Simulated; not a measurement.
# Nb2O5 (C2): further runs, part 2 of 2

### Step 3. Relaxation of cell and atoms, revPBE+D3(BJ)

The input, input.yaml:

```yaml
crystal:
  lattice:
    - [3.091102, -2.626306, 0.0]
    - [3.091102, 2.626306, 0.0]
    - [-2.800159, 0.0, 5.130743]
  atoms:
    - { symbol: Nb, position: [0.150302, 0.229092, 0.295059] }
    - { symbol: Nb, position: [0.770908, 0.849698, 0.704941] }
    - { symbol: O, position: [0.362684, 0.791066, 0.353734] }
    - { symbol: O, position: [0.762114, 0.88408, 0.036049] }
    - { symbol: O, position: [0.11592, 0.237886, 0.963951] }
    - { symbol: O, position: [0.208934, 0.637316, 0.646266] }
    - { symbol: O, position: [0.71714, 0.28286, 0.5] }
hamiltonian:
  xc: revpbe
  pseudopotentials: { kind: paw }
  dispersion: d3bj
kpoints:
  mp_grid: { grid: [7, 7, 5] }
scf:
  occupations: { method: fermi_dirac, width: 0.05 }
output:
  forces: true
  stress: true
  eigenvalues: true
relax:
  f_tol: 0.01
  max_steps: 40
  cell: { stress_tol: 0.05 }
```

Potentials or basis: built-in PAW.

Started as:

```bash
$ dft run input.yaml --threads 4 --pin off --max-ram 11264MiB --backend cpu --events-out ev --progress --plain --runs-dir out
```

Log:

```text
Warning: RAYON_NUM_THREADS=4 ignored (pool sized by the plan → 4); use --threads N
Engine: dft, x86_64-unknown-linux-gnu
Pseudopotentials: kind: paw
Pseudopotential: Nb, paw, valence charge 13, recommended cutoff 420 eV (normal), Nb.paw
Pseudopotential: O, paw, valence charge 6, recommended cutoff 420 eV (normal), O.paw
Functional definition: revPBE
  parameter kappa = 1.245
  parameter beta = 0.06672455060314922
  exchange = pbe_x(kappa = kappa, mu = beta*pi^2/3)
  correlation = pbe_c(beta = beta)
Crystal: 7 atoms, lattice volume = 83.305 Å³
[... 202 lines left out ...]
  atom   6  O     -0.00031047    -0.00050048     0.00019176
  atom   7  O      0.00000000     0.00069958     0.00000000
  max |Σ_I F_I| component: 1.58e-6 eV/Å
--- Stress (GPa, compression-positive) ---
       -0.040243      -0.000000       0.009215
       -0.000000      -0.033402      -0.000000
        0.009215      -0.000000       0.002368
  P = ⅓ Tr σ = -0.0238 GPa (-0.238 kbar)
--- Band table (eV; the first three rows and the last of 72) ---
  k-point 0: bands = ["-44.8868", "-44.8245", "-21.4152", "-21.1208", "-20.9481", "-20.9451", "-20.8611", "-20.7241", "-8.3718", "-6.5630", "-6.4784", "-6.1290", "-6.0115", "4.6222", "4.8635", "5.2737", "5.7778", "6.7325", "6.8204", "6.9308", "7.7514", "7.8136", "8.0884", "8.5458", "8.6459", "9.0321", "9.4034", "10.5134", "13.5877", "13.8366", "14.0179", "14.5935", "14.8470", "15.5852", "15.9064"]
  k-point 1: bands = ["-44.8809", "-44.8305", "-21.3672", "-21.1269", "-20.9951", "-20.9073", "-20.8570", "-20.7671", "-8.2349", "-6.5972", "-6.4999", "-6.2726", "-5.9824", "4.6378", "4.9933", "5.1411", "5.9795", "6.3748", "6.8070", "7.1537", "7.4653", "7.7013", "8.3996", "8.5791", "8.7992", "9.0053", "9.5141", "10.3535", "13.4698", "13.7377", "14.3616", "14.7507", "14.8709", "15.4275", "15.8628"]
  k-point 2: bands = ["-44.8654", "-44.8461", "-21.2560", "-21.1332", "-21.0553", "-20.9099", "-20.8552", "-20.8205", "-7.9441", "-6.7681", "-6.5339", "-6.4504", "-5.9434", "4.7418", "5.0443", "5.1431", "5.8986", "6.2839", "6.6956", "7.0298", "7.4823", "7.9774", "8.4223", "8.7203", "8.7677", "9.2441", "9.6053", "9.9040", "13.7522", "13.8696", "14.1813", "14.7697", "15.0480", "15.3301", "15.9466"]
  k-point 71: bands = ["-44.8714", "-44.8318", "-21.3385", "-21.2224", "-21.0620", "-20.9768", "-20.8705", "-20.8038", "-7.0409", "-6.6692", "-6.6024", "-6.4352", "-6.0731", "4.7788", "4.8725", "5.4696", "5.7340", "6.1663", "6.6243", "7.1525", "7.3470", "7.9110", "8.3734", "8.5683", "8.8647", "9.3709", "9.9330", "10.1676", "12.8088", "13.1345", "13.4773", "14.3269", "14.7878", "15.5804", "15.9467"]
--- Relaxed structure (11 steps of the walk, 10 accepted, 2 SCFs on fresh bases) ---
  F+E_penalty+E_count = -11964.62608634 eV   max|allowed force component| = 1.578e-3 eV/Å   (the final SCF, on the basis selected at the relaxed cell)
  cell:  # Å, volume = 78.0907 Å³
    - [3.0031601088486575, -2.5524618212811854, 0.02655991946584445]
    - [3.0031601088486575, 2.5524618212811854, 0.026559919465844444]
    - [-2.676409153225485, -1.3485451634882511e-17, 5.07000992504222]
  atoms:
    - { symbol: Nb, position: [0.14784708383031603, 0.23249264881934814, 0.2922206530875033] }
    - { symbol: Nb, position: [0.7675073511806518, 0.8521529161696838, 0.7077793469124967] }
    - { symbol: O, position: [0.3650588711356554, 0.7830743303550489, 0.34787446757804946] }
    - { symbol: O, position: [0.756143970279441, 0.8882247118571647, 0.04069872935178848] }
    - { symbol: O, position: [0.11177528814283527, 0.24385602972055898, 0.9593012706482114] }
    - { symbol: O, position: [0.21692566964495105, 0.6349411288643446, 0.6521255324219505] }
    - { symbol: O, position: [0.7227437657861492, 0.27725623421385065, 0.49999999999999994] }
```

It took 91 s on 4 threads of AMD EPYC 7R43 (Zen 3), shared host; peak memory 0.53 GiB.

What came out:

* Free energy: -11964.6261 eV
* Relaxed volume: 11.16 Å³/atom
* Relaxed cell: a = 3.941 Å, b = 3.941 Å, c = 5.733 Å, α = 110.47°, β = 110.47°, γ = 80.72°
* Space group after relaxing (to 0.05 Å): C2 (No. 5)
* Energy gained by relaxing: 14.4 meV/atom
* Ionic steps: 12
* Pressure after relaxing: 0.0 GPa
* Band gap on the k mesh: 2.00 eV, indirect (least direct gap 2.53 eV)

Forces on the atoms (eV/Å):
```
Nb   0.001  0.001  0.002
Nb  -0.001  0.001 -0.002
O    0.000 -0.001  0.000
O    0.000 -0.001  0.001
O    0.000 -0.001 -0.001
O    0.000 -0.001  0.000
O    0.000  0.001  0.000
```

The path:
```
step  energy change (eV)  largest force (eV/Å)  volume (Å³)
   1              0.0000                0.5665        83.30
   2             -0.0953                0.3414        78.74
   3             -0.1064                0.1887        79.38
   4             -0.1083                0.0572        79.34
   5             -0.1104                0.0366        79.11
   6             -0.1138                0.0278        78.53
   7             -0.1140                0.0054        78.54
   8             -0.1004                0.0056        78.54
   9             -0.1030                0.0084        78.04
  10             -0.1029                0.0082        78.09
  11             -0.1029                0.0021        78.09
  12             -0.1011                0.0021        78.09
```

Final structure:
```
Nb O
1.0
     3.00316   -2.55246    0.02656
     3.00316    2.55246    0.02656
    -2.67641    0.00000    5.07001
Nb O
2 5
Direct
  0.14785 0.23249 0.29222
  0.76751 0.85215 0.70778
  0.36506 0.78307 0.34787
  0.75614 0.88822 0.04070
  0.11178 0.24386 0.95930
  0.21693 0.63494 0.65213
  0.72274 0.27726 0.50000
```

Levels at points of the mesh, in eV from the valence-band top:
```tsv
k point	band 24	band 25	band 26	band 27	band 28	band 29	band 30	band 31	band 32	band 33
(0.00, 0.00, 0.00)	-1.97	-1.87	-1.48	-1.11	0.00	3.07	3.32	3.50	4.08	4.33
```

Caveat: odd divisions of the mesh miss points on the zone boundary, where band edges often lie, so the gap on the mesh can be too wide; the plane-wave basis is chosen anew once the cell has moved, so the energies of steps on either side of that aren't comparable; the pressure holds a Pulay correction of +0.7 GPa for the finite cutoff; the PAW data sets come from PBE, with cores solved anew for the run's functional, which leaves a small shift of forces and pressure.
